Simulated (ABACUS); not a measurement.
# AlP: single point with PBE

AlP:

```
P Al
1.0
     0.00000    2.72550    2.72550
     2.72550    0.00000    2.72550
     2.72550    2.72550    0.00000
P Al
1 1
Direct
  0.76755 0.74862 0.73092
  0.00388 0.99124 0.99849
```

The cell isn't the ideal one: atoms moved at random, drawn with an rms of 0.05 Å.

```json
{
  "Program": "ABACUS 3.10.1",
  "Task": "single point",
  "Functional": "PBE",
  "Potentials or basis": "PseudoDojo NC SR 0.4.1 PBE standard",
  "Cutoff": "599 eV",
  "Density cutoff": "2395 eV",
  "Basis": "plane waves",
  "k mesh": "8 × 8 × 8",
  "Occupations": "fermi-dirac, width 0.05 eV",
  "Spin": "no spin polarisation",
  "Radial cutoff of the potentials (pseudo_rcut)": "10 bohr",
  "SCF threshold on the density": "1e-08",
  "Max SCF steps": "100",
  "Eigensolver": "dav",
  "Mixing": "broyden",
  "Mixing share": "0.7",
  "Symmetry key": "1",
  "Bands": "8"
}
```

* Pressure: 2.8 GPa
* Largest force: 0.704 eV/Å
* Band gap on the k mesh: 1.39 eV, indirect (least direct gap 3.16 eV)

Forces in eV/Å, atoms in the order of the input:
```
P    0.312  0.163 -0.609
Al  -0.312 -0.163  0.609
```

Stress tensor (GPa, compression positive):
```
 2.86  2.08 -0.52
 2.08  2.90 -1.05
-0.52 -1.05  2.72
```

Levels at points of the mesh, in eV from the valence-band top:
| k point | band 1 | band 2 | band 3 | band 4 | band 5 | band 6 |
| --- | --- | --- | --- | --- | --- | --- |
| (0.00, 0.00, 0.00) | -11.70 | -0.35 | -0.14 | 0.00 | 3.16 | 4.35 |
| (0.50, 0.00, 0.00) | -10.04 | -5.60 | -1.08 | -0.86 | 2.63 | 4.48 |
| (0.00, 0.50, 0.00) | -10.03 | -5.65 | -1.08 | -0.81 | 2.65 | 4.47 |
| (0.50, 0.50, 0.00) | -9.35 | -5.48 | -2.36 | -2.19 | 1.39 | 2.32 |
| (0.00, 0.00, 0.50) | -9.97 | -5.85 | -0.95 | -0.81 | 2.71 | 4.64 |
| (0.50, 0.00, 0.50) | -9.35 | -5.49 | -2.28 | -2.26 | 1.40 | 2.30 |
| (0.00, 0.50, 0.50) | -9.35 | -5.49 | -2.31 | -2.23 | 1.40 | 2.31 |
| (0.50, 0.50, 0.50) | -10.00 | -5.74 | -1.05 | -0.78 | 2.67 | 4.50 |

It took 24 s on 4 MPI ranks on Intel(R) Xeon(R) Platinum 8488C (Sapphire Rapids) (shared host), peak memory 0.28 GiB a rank.

A k mesh can miss the band edges.
